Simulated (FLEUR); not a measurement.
# AlP (F-43m) in FLEUR: a series of runs

One crystal, AlP, is run at these levels: AM05; tasks: band structure, equation of state.

Program: FLEUR MaX-R8.1 (later development tree). These are calculated values, not measurements. Logs are shortened: lines on timing, memory, paths and dates and some standing lists are left out, and cuts for length are marked.

**What was measured.**

A printed reference work, data compilation reports, for a bulk crystal of AlP at 4.2 K: band gap 2.505 eV (indirect).

The results are compared with them further down.

**1. Starting point**

The structure is cubic, space group F-43m (No. 216). Conventional cell: a = 5.451 Å, b = 5.451 Å, c = 5.451 Å, α = 90.00°, β = 90.00°, γ = 90.00°. Around P (site symmetry -43m) lie 4 Al at 2.36 Å. Al (site symmetry -43m) has 4 P at 2.36 Å as nearest neighbours.

**2. Band structure, AM05**

Contents of inp.xml:

```xml
<?xml version="1.0" encoding="UTF-8" standalone="no"?>
<fleurInput fleurInputVersion="0.39">
   <comment>
      AlP                                                                                                 
   </comment>
   <calculationSetup>
      <cutoffs Kmax="4.73" Gmax="14.7" GmaxXC="14.7" numbands="0"/>
      <scfLoop itmax="60" minDistance="0.00001" maxIterBroyd="15" imix="Anderson" alpha="0.05" precondParam="0.0" spinf="2.0" sdNocoIR="T"/>
      <coreElectrons ctail="T" frcor="F" kcrel="0" coretail_lmax="0"/>
      <xcFunctional name="LibXC" relativisticCorrections="F">
         <LibXCName exchange="gga_x_am05" correlation="gga_c_am05"/>
      </xcFunctional>
      <magnetism jspins="1"/>
      <soc l_soc="F" theta="0.0" phi="0.0" spav="F"/>
      <expertModes spex="0" secvar="F"/>
      <geometryOptimization l_f="F" forcealpha="1.0" forcemix="BFGS" epsdisp="0.00001" epsforce="0.00001"/>
      <ldaU l_linMix="F" mixParam="0.05" spinf="1.0"/>
   </calculationSetup>
   <cell>
      <bzIntegration valenceElectrons="22.0" mode="hist" fermiSmearingEnergy="0.00183747">
         <kPointListSelection listName="default-1"/>
         <!-- k-points included here -->
         <xi:include xmlns:xi="http://www.w3.org/2001/XInclude" href="kpts.xml"> </xi:include>
      </bzIntegration>
      <!-- symmetry operations included here -->
      <xi:include xmlns:xi="http://www.w3.org/2001/XInclude" href="sym.xml"> </xi:include>
[... 32 lines left out ...]
         </electronConfig>
         <energyParameters s="3" p="3" d="3" f="4"/>
         <lo type="SCLO" l="0" n="2" eDeriv="0"/>
         <lo type="SCLO" l="1" n="2" eDeriv="0"/>
         <lo type="SCLO" l="2" n="3" eDeriv="2"/>
         <lo type="SCLO" l="3" n="4" eDeriv="2"/>
      </species>
   </atomSpecies>
   <atomGroups>
      <atomGroup species="Phosphorous (P)">
         <relPos label="                   1">-1.000/4.000 -1.000/4.000 -1.000/4.000</relPos>
         <force calculate="T" relaxXYZ="TTT"/>
      </atomGroup>
      <atomGroup species="Aluminum (Al)">
         <relPos label="                   2">.0000000000 .0000000000 .0000000000</relPos>
         <force calculate="T" relaxXYZ="TTT"/>
      </atomGroup>
   </atomGroups>
   <output dos="F" band="F" slice="F">
      <checks vchk="F" cdinf="F"/>
      <bandDOS minEnergy="-.5*Htr" maxEnergy="0.5*Htr" sigma="0.015" storeEVData="T"/>
      <vacuumDOS vacdos="F" integ="F" star="F" nstars="0" locx1="0.0" locy1="0.0" locx2="0.0" locy2="0.0" nstm="0" tworkf="0.0"/>
      <unfoldingBand unfoldBand="F" supercellX="1" supercellY="1" supercellZ="1"/>
      <plotting iplot="0" polar="F">
         <plot TwoD="T" vec1="  1.0  0.0  0.0" vec2="  0.0  1.0  0.0" vec3="  0.0  0.0  1.0" zero="  0.0  0.0  0.0" file="plot"/>
      </plotting>
      <chargeDensitySlicing numkpt="0" minEigenval="0.0" maxEigenval="0.0" nnne="0" pallst="F"/>
      <specialOutput eonly="F"/>
      <moessbauerParams electricFieldGradient="T" isomerShift="T" coreHyperfine="T" valenceHyperfine="T"/>
      <magneticCircularDichroism mcd="F" energyLo="-10.0" energyUp="0.0"/>
   </output>
  <!-- We include the file relax.xml here to enable relaxations (see documentation) -->
  <xi:include xmlns:xi="http://www.w3.org/2001/XInclude" href="relax.xml"> <xi:fallback/> </xi:include>
</fleurInput>
```

Contents of crystal.txt:

```
AlP
&input cartesian=F /
0.0000000000  2.7255000000  2.7255000000
2.7255000000  0.0000000000  2.7255000000
2.7255000000  2.7255000000  0.0000000000
1.8897261246
1.0 1.0 1.0

2
15 0.7500000000  0.7500000000  0.7500000000
13 0.0000000000  0.0000000000  0.0000000000

&kpt div1=8 div2=8 div3=8 gamma=T /
```

Contents of inp.xml (bands):

```
<?xml version="1.0" encoding="UTF-8" standalone="no"?>
<fleurInput fleurInputVersion="0.39">
   <comment>
      AlP                                                                                                 
   </comment>
   <calculationSetup>
      <cutoffs Kmax="4.73" Gmax="14.7" GmaxXC="14.7" numbands="0"/>
      <scfLoop itmax="60" minDistance="0.00001" maxIterBroyd="15" imix="Anderson" alpha="0.05" precondParam="0.0" spinf="2.0" sdNocoIR="T"/>
      <coreElectrons ctail="T" frcor="F" kcrel="0" coretail_lmax="0"/>
      <xcFunctional name="LibXC" relativisticCorrections="F">
         <LibXCName exchange="gga_x_am05" correlation="gga_c_am05"/>
      </xcFunctional>
      <magnetism jspins="1"/>
      <soc l_soc="F" theta="0.0" phi="0.0" spav="F"/>
      <expertModes spex="0" secvar="F"/>
      <geometryOptimization l_f="F" forcealpha="1.0" forcemix="BFGS" epsdisp="0.00001" epsforce="0.00001"/>
      <ldaU l_linMix="F" mixParam="0.05" spinf="1.0"/>
   </calculationSetup>
   <cell>
      <bzIntegration valenceElectrons="22.0" mode="hist" fermiSmearingEnergy="0.00183747">
         <kPointListSelection listName="path-1"/>
         <!-- k-points included here -->
         <xi:include xmlns:xi="http://www.w3.org/2001/XInclude" href="kpts.xml"> </xi:include>
      </bzIntegration>
      <!-- symmetry operations included here -->
      <xi:include xmlns:xi="http://www.w3.org/2001/XInclude" href="sym.xml"> </xi:include>
      <bulkLattice scale="1.0">
[... 31 lines left out ...]
         </electronConfig>
         <energyParameters s="3" p="3" d="3" f="4"/>
         <lo type="SCLO" l="0" n="2" eDeriv="0"/>
         <lo type="SCLO" l="1" n="2" eDeriv="0"/>
         <lo type="SCLO" l="2" n="3" eDeriv="2"/>
         <lo type="SCLO" l="3" n="4" eDeriv="2"/>
      </species>
   </atomSpecies>
   <atomGroups>
      <atomGroup species="Phosphorous (P)">
         <relPos label="                   1">-1.000/4.000 -1.000/4.000 -1.000/4.000</relPos>
         <force calculate="T" relaxXYZ="TTT"/>
      </atomGroup>
      <atomGroup species="Aluminum (Al)">
         <relPos label="                   2">.0000000000 .0000000000 .0000000000</relPos>
         <force calculate="T" relaxXYZ="TTT"/>
      </atomGroup>
   </atomGroups>
   <output dos="F" band="T" slice="F">
      <checks vchk="F" cdinf="F"/>
      <bandDOS minEnergy="-.5*Htr" maxEnergy="0.5*Htr" sigma="0.015" storeEVData="T"/>
      <vacuumDOS vacdos="F" integ="F" star="F" nstars="0" locx1="0.0" locy1="0.0" locx2="0.0" locy2="0.0" nstm="0" tworkf="0.0"/>
      <unfoldingBand unfoldBand="F" supercellX="1" supercellY="1" supercellZ="1"/>
      <plotting iplot="0" polar="F">
         <plot TwoD="T" vec1="  1.0  0.0  0.0" vec2="  0.0  1.0  0.0" vec3="  0.0  0.0  1.0" zero="  0.0  0.0  0.0" file="plot"/>
      </plotting>
      <chargeDensitySlicing numkpt="0" minEigenval="0.0" maxEigenval="0.0" nnne="0" pallst="F"/>
      <specialOutput eonly="F"/>
      <moessbauerParams electricFieldGradient="T" isomerShift="T" coreHyperfine="T" valenceHyperfine="T"/>
      <magneticCircularDichroism mcd="F" energyLo="-10.0" energyUp="0.0"/>
   </output>
  <!-- We include the file relax.xml here to enable relaxations (see documentation) -->
  <xi:include xmlns:xi="http://www.w3.org/2001/XInclude" href="relax.xml"> <xi:fallback/> </xi:include>
</fleurInput>
```

Potentials or basis: all-electron, FLAPW.

On the command line:

```bash
$ inpgen -f crystal.txt -profile fastHighL
$ # inp.xml edited to the form shown
$ fleur_MPI
$ fleur_MPI   # second run, on inp.xml (bands)
```

Log:

```text
Welcome to FLEUR        (www.flapw.de)
      MaX-Release 8.1          (www.max-centre.eu)
 func_ids         135         120         135         120
The functional 'Armiento & Mattsson 05' is an exchange functional, it belongs to the 'GGA' family and is defined in the reference(s):
[1] R. Armiento and A. E. Mattsson.,  Phys. Rev. B 72, 085108 (2005)
[2] A. E. Mattsson, R. Armiento, J. Paier, G. Kresse, J. M. Wills, and T. R. Mattsson.,  J. Chem. Phys. 128, 084714 (2008)
The functional 'Armiento & Mattsson 05' is a correlation functional, it belongs to the 'GGA' family and is defined in the reference(s):
[1] R. Armiento and A. E. Mattsson.,  Phys. Rev. B 72, 085108 (2005)
[2] A. E. Mattsson, R. Armiento, J. Paier, G. Kresse, J. M. Wills, and T. R. Mattsson.,  J. Chem. Phys. 128, 084714 (2008)
 Using same functional for VXC and EXC

 ========== k-point set info ==========
 Selected k-point list: default-1
 k-point list type: mesh
 8 x 8 x 8
 Number of k points: 29

 ------------Calculation Setup---------------------------
 Number of MPI-tasks      :            1
 Number of PE/node        :            1
 Number of OMP-threads    :            1
 Most efficient MPI parallelization for:
           1          29
 Additional eigenvalue parallelization possible
 Number of basis functions:          587
 Approximate size of matrices (H+S) per k-point:         0.010 GB
 --------------------------------------------------------
 Iteration:     1   Distance:       7.70975344 me/bohr^3
 Iteration:     2   Distance:       7.15178760 me/bohr^3
 Iteration:     3   Distance:       3.11103719 me/bohr^3
 Iteration:     4   Distance:       0.77519949 me/bohr^3
 Iteration:     5   Distance:       0.45992550 me/bohr^3
 Iteration:     6   Distance:       0.10658654 me/bohr^3
 Iteration:     7   Distance:       0.09297607 me/bohr^3
 Iteration:     8   Distance:       0.01452663 me/bohr^3
 Iteration:     9   Distance:       0.01601920 me/bohr^3
 Iteration:    10   Distance:       0.00336361 me/bohr^3
 Iteration:    11   Distance:       0.00331063 me/bohr^3
 Iteration:    12   Distance:       0.00021029 me/bohr^3
 Iteration:    13   Distance:       0.00022665 me/bohr^3
 Iteration:    14   Distance:       0.00004079 me/bohr^3
 Iteration:    15   Distance:       0.00000666 me/bohr^3

 ********************************************************************
 Run finished successfully
 Stop message:
   all done
 ********************************************************************
```

It took 55 s on 1 thread of Intel Xeon Platinum 8559C (Emerald Rapids), shared host; peak memory 0.07 GiB.

Results:

```yaml
Free_energy: -15868.8433 eV
Band_gap_on_the_k_mesh: 1.49 eV, indirect (least direct gap 3.31 eV)
Band_gap_along_the_path: 1.49 eV, indirect (least direct gap 3.31 eV)
Valence_electrons_inside_the_program's_atomic_spheres: P 9.07; Al 9.03 (radii P 2.07, Al 2.07 bohr)
```

Levels at the corners of the path, in eV from the valence-band top:
```
point  band 8  band 9  band 10  band 11  band 12  band 13  band 14  band 15
    Γ  -11.53    0.00     0.00     0.00     3.31     4.51     4.51     4.51
    X   -9.15   -5.34    -2.13    -2.13     1.49     2.41    11.06    11.06
    W   -9.10   -4.94    -3.22    -2.86     4.26     5.93     6.09     6.34
    K   -9.18   -5.05    -3.47    -1.76     2.36     5.07     8.43     8.73
    Γ  -11.53    0.00     0.00     0.00     3.31     4.51     4.51     4.51
    L   -9.82   -5.58    -0.77    -0.77     2.80     4.76     4.76     8.18
    U   -9.18   -5.05    -3.47    -1.76     2.36     5.07     8.43     8.73
    W   -9.10   -4.94    -3.22    -2.86     4.26     5.93     6.09     6.34
    L   -9.82   -5.58    -0.77    -0.77     2.80     4.76     4.76     8.18
    K   -9.18   -5.05    -3.47    -1.76     2.36     5.07     8.43     8.73
    U   -9.18   -5.05    -3.47    -1.76     2.36     5.07     8.43     8.73
    X   -9.15   -5.34    -2.13    -2.13     1.49     2.41    11.06    11.06
```

Core levels (eV from the Fermi level):
```csv
atom,levels
1 P,"1s1/2 -2069.3, 2s1/2 -166.2"
2 Al,1s1/2 -1499.0
```

**3. Equation of state, AM05, 19.03 Å³/atom (volume scaled by 0.94)**

Changes to inp.xml since step 2:

```diff
@@ -6,3 +6,3 @@
    <calculationSetup>
-      <cutoffs Kmax="4.73" Gmax="14.7" GmaxXC="14.7" numbands="0"/>
+      <cutoffs Kmax="4.9" Gmax="15.2" GmaxXC="15.2" numbands="0"/>
       <scfLoop itmax="60" minDistance="0.00001" maxIterBroyd="15" imix="Anderson" alpha="0.05" precondParam="0.0" spinf="2.0" sdNocoIR="T"/>
@@ -26,3 +26,3 @@
       <xi:include xmlns:xi="http://www.w3.org/2001/XInclude" href="sym.xml"> </xi:include>
-      <bulkLattice scale="1.0">
+      <bulkLattice scale="0.9795861087">
          <bravaisMatrix>
@@ -36,3 +36,3 @@
       <species name="Phosphorous (P)" element="P" atomicNumber="15">
-         <mtSphere radius="2.07" gridPoints="685" logIncrement="0.017"/>
+         <mtSphere radius="2.0" gridPoints="685" logIncrement="0.017"/>
          <atomicCutoffs lmax="8" lnonsphr="6"/>
@@ -51,3 +51,3 @@
       <species name="Aluminum (Al)" element="Al" atomicNumber="13">
-         <mtSphere radius="2.07" gridPoints="685" logIncrement="0.017"/>
+         <mtSphere radius="2.0" gridPoints="685" logIncrement="0.017"/>
          <atomicCutoffs lmax="8" lnonsphr="6"/>
```

Potentials or basis: all-electron, FLAPW.

On the command line:

```bash
$ inpgen -f crystal.txt -profile fastHighL
$ # inp.xml edited to the form shown
$ fleur_MPI
```

Log:

```text
Welcome to FLEUR        (www.flapw.de)
      MaX-Release 8.1          (www.max-centre.eu)
 func_ids         135         120         135         120
The functional 'Armiento & Mattsson 05' is an exchange functional, it belongs to the 'GGA' family and is defined in the reference(s):
[1] R. Armiento and A. E. Mattsson.,  Phys. Rev. B 72, 085108 (2005)
[2] A. E. Mattsson, R. Armiento, J. Paier, G. Kresse, J. M. Wills, and T. R. Mattsson.,  J. Chem. Phys. 128, 084714 (2008)
The functional 'Armiento & Mattsson 05' is a correlation functional, it belongs to the 'GGA' family and is defined in the reference(s):
[1] R. Armiento and A. E. Mattsson.,  Phys. Rev. B 72, 085108 (2005)
[2] A. E. Mattsson, R. Armiento, J. Paier, G. Kresse, J. M. Wills, and T. R. Mattsson.,  J. Chem. Phys. 128, 084714 (2008)
 Using same functional for VXC and EXC

 ========== k-point set info ==========
 Selected k-point list: default-1
 k-point list type: mesh
 8 x 8 x 8
 Number of k points: 29

 ------------Calculation Setup---------------------------
 Number of MPI-tasks      :            1
 Number of PE/node        :            1
 Number of OMP-threads    :            1
 Most efficient MPI parallelization for:
           1          29
 Additional eigenvalue parallelization possible
 Number of basis functions:          587
 Approximate size of matrices (H+S) per k-point:         0.010 GB
 --------------------------------------------------------
 Iteration:     1   Distance:       8.10562266 me/bohr^3
 Iteration:     2   Distance:       7.52399940 me/bohr^3
 Iteration:     3   Distance:       3.12862801 me/bohr^3
 Iteration:     4   Distance:       0.82462683 me/bohr^3
 Iteration:     5   Distance:       0.51679470 me/bohr^3
 Iteration:     6   Distance:       0.20196638 me/bohr^3
 Iteration:     7   Distance:       0.07438854 me/bohr^3
 Iteration:     8   Distance:       0.01651826 me/bohr^3
 Iteration:     9   Distance:       0.01383074 me/bohr^3
 Iteration:    10   Distance:       0.00289730 me/bohr^3
 Iteration:    11   Distance:       0.00184762 me/bohr^3
 Iteration:    12   Distance:       0.00027974 me/bohr^3
 Iteration:    13   Distance:       0.00032704 me/bohr^3
 Iteration:    14   Distance:       0.00003155 me/bohr^3
 Iteration:    15   Distance:       0.00002138 me/bohr^3
 Iteration:    16   Distance:       0.00002004 me/bohr^3
 Iteration:    17   Distance:       0.00000608 me/bohr^3

 ********************************************************************
 Run finished successfully
 Stop message:
   all done
 ********************************************************************
```

Wall time 60 s (1 thread of Intel Xeon Platinum 8559C (Emerald Rapids), shared host); peak memory 0.08 GiB.

Results:

| Quantity | Value |
| --- | --- |
| Free energy | -15868.7814 eV |
| Band gap on the k mesh | 1.35 eV, indirect (least direct gap 3.61 eV) |
| Valence electrons inside the program's atomic spheres | P 8.90; Al 8.96 (radii P 2.0, Al 2.0 bohr) |

**4. Equation of state, AM05, 19.44 Å³/atom (volume scaled by 0.96)**

Changes to inp.xml since step 3:

```diff
@@ -26,3 +26,3 @@
       <xi:include xmlns:xi="http://www.w3.org/2001/XInclude" href="sym.xml"> </xi:include>
-      <bulkLattice scale="0.9795861087">
+      <bulkLattice scale="0.9864848297">
          <bravaisMatrix>
```

On the command line:

```bash
$ inpgen -f crystal.txt -profile fastHighL
$ # inp.xml edited to the form shown
$ fleur_MPI
```

Run time: 55 s. Hardware: 1 thread of Intel Xeon Platinum 8559C (Emerald Rapids), shared host; peak memory 0.09 GiB.

The run converged. Its results:

| Property | Result |
| --- | --- |
| Free energy | -15868.8127 eV |
| Band gap on the k mesh | 1.40 eV, indirect (least direct gap 3.62 eV) |
| Valence electrons inside the program's atomic spheres | P 8.88; Al 8.94 (radii P 2.0, Al 2.0 bohr) |

**5. Equation of state, AM05, 20.25 Å³/atom**

Changes to inp.xml since step 4:

```diff
@@ -26,3 +26,3 @@
       <xi:include xmlns:xi="http://www.w3.org/2001/XInclude" href="sym.xml"> </xi:include>
-      <bulkLattice scale="0.9864848297">
+      <bulkLattice scale="1.0000000000">
          <bravaisMatrix>
```

On the command line:

```bash
$ inpgen -f crystal.txt -profile fastHighL
$ # inp.xml edited to the form shown
$ fleur_MPI
```

It took 60 s on 1 thread of Intel Xeon Platinum 8559C (Emerald Rapids), shared host; peak memory 0.09 GiB.

The run converged. Its results:

```
Free energy                                           : -15868.8434 eV
Band gap on the k mesh                                : 1.49 eV, indirect (least direct gap 3.31 eV)
Valence electrons inside the program's atomic spheres : P 8.85; Al 8.91 (radii P 2.0, Al 2.0 bohr)
```

**6. Equation of state, AM05, 21.06 Å³/atom (volume scaled by 1.04)**

Changes to inp.xml since step 5:

```diff
@@ -26,3 +26,3 @@
       <xi:include xmlns:xi="http://www.w3.org/2001/XInclude" href="sym.xml"> </xi:include>
-      <bulkLattice scale="1.0000000000">
+      <bulkLattice scale="1.0131594038">
          <bravaisMatrix>
```

Potentials or basis: all-electron, FLAPW.

On the command line:

```bash
$ inpgen -f crystal.txt -profile fastHighL
$ # inp.xml edited to the form shown
$ fleur_MPI
```

It took 65 s on 1 thread of Intel Xeon Platinum 8559C (Emerald Rapids), shared host; peak memory 0.09 GiB.

It converged, with:

| Item | Value |
| --- | --- |
| Free energy | -15868.8375 eV |
| Band gap on the k mesh | 1.57 eV, indirect (least direct gap 2.99 eV) |
| Valence electrons inside the program's atomic spheres | P 8.82; Al 8.88 (radii P 2.0, Al 2.0 bohr) |

**7. Equation of state, AM05, 21.46 Å³/atom (volume scaled by 1.06)**

Changes to inp.xml since step 6:

```diff
@@ -26,3 +26,3 @@
       <xi:include xmlns:xi="http://www.w3.org/2001/XInclude" href="sym.xml"> </xi:include>
-      <bulkLattice scale="1.0131594038">
+      <bulkLattice scale="1.0196128224">
          <bravaisMatrix>
```

On the command line:

```bash
$ inpgen -f crystal.txt -profile fastHighL
$ # inp.xml edited to the form shown
$ fleur_MPI
```

Wall time 68 s (1 thread of Intel Xeon Platinum 8559C (Emerald Rapids), shared host); peak memory 0.09 GiB.

The run converged. Its results:

- Free energy: -15868.8230 eV
- Band gap on the k mesh: 1.60 eV, indirect (least direct gap 2.83 eV)
- Valence electrons inside the program's atomic spheres: P 8.80; Al 8.87 (radii P 2.0, Al 2.0 bohr)

**8. Equation of state, AM05**

Potentials or basis: all-electron, FLAPW.

This step only gathers the single runs of the series.

Results:

```yaml
Equilibrium_volume: 20.50 Å³/atom
Bulk_modulus: 86 GPa
Pressure_derivative_of_the_bulk_modulus: "3.9 (rough: it moves with the points fitted)"
```

Energy against volume, from the lowest point:
| volume (Å³/atom) | energy (meV/atom) |
| --- | --- |
| 19.031 | 31.00 |
| 19.436 | 15.36 |
| 20.246 | 0.00 |
| 21.056 | 2.98 |
| 21.461 | 10.21 |

Zero-point motion and thermal expansion aren't in these numbers.

**9. Comparison with measurements**

Step 2. Measured gap of AlP: 2.505 eV (indirect; 4.2 K; a printed reference work, data compilation). This calculation gives 1.49 eV (-1.01 eV). The value is that of AM05, without temperature or zero-point motion. Semilocal functionals fall short of measured gaps as a rule.
